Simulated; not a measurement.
HfC:

```
Hf C
1.0
     0.00000    2.32500    2.32500
     2.32500    0.00000    2.32500
     2.32500    2.32500    0.00000
Hf C
1 1
Direct
  0.50000 0.50000 0.50000
  0.00000 0.00000 0.00000
```

Base run:

| Item | Value |
| --- | --- |
| Program | unnamed code |
| Functional | r2SCAN |
| Potentials or basis | all-electron LAPW, scalar-relativistic |
| Cutoff | 303 eV (chosen from the basis error) |
| Basis error allowed | 0.001 eV/atom |
| k mesh | 10 × 10 × 10 |
| Occupations | fermi-dirac, width 0.05 eV |
| Spin | no spin polarisation |

Its results: pressure -1.4 GPa.

Task: The run is repeated on the same cell with these changes: functional from r2SCAN to LDA. What comes out?

Result: Pressure -11.8 GPa.

Timing: of two timed runs behind this (inputs of 2 atoms), the shorter took 15 s of wall time and the longer 22 s, on one thread of AMD EPYC 7R43 (Zen 3). The hosts were shared with other jobs. The program was a development build.
